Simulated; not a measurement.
The system is Co.

```
CELL_PARAMETERS angstrom
2.47056 0.00000 0.00000
-1.23528 2.13957 0.00000
0.00000 0.00000 8.08823
ATOMIC_POSITIONS crystal
Co 0.66667 0.33333 0.75000
Co 0.00000 0.00000 0.50000
Co 0.33333 0.66667 0.25000
Co 0.00000 0.00000 0.00000
```

Program: an electronic-structure code. Alike in all runs: potentials or basis all-electron LAPW, scalar-relativistic; spin collinear, ferromagnetic start; cell as given; k mesh 12 × 12 × 4; cutoff (eV) 290; smearing fermi-dirac 0.05 eV; basis error allowed 0.002 eV/atom.

Q: Order these runs on this cell by their pressure, lowest first.
A. level PBE
B. level PBEsol+U; U Co d U = 2 eV
C. level LDA
D. level PBEsol
E. level r2SCAN

A: C (-14.7 GPa), D (-5.8 GPa), B (-2.7 GPa), E (-0.1 GPa), A (4.6 GPa).

Caveats: the magnetic state may not be the lowest (some runs); U is the effective U less J, on atomic orbitals that reach past the spheres (some runs); the U is typed as a test and isn't derived for this compound (some runs).

Not every run made on this cell is shown here.

Run times: 5 timed runs behind this (inputs of 4 atoms) needed 15 s to 3.5 min of wall time each (median 16 s), on 4 threads of Intel Xeon 6975P-C (Granite Rapids). The hosts were shared with other jobs. The program was a development build.
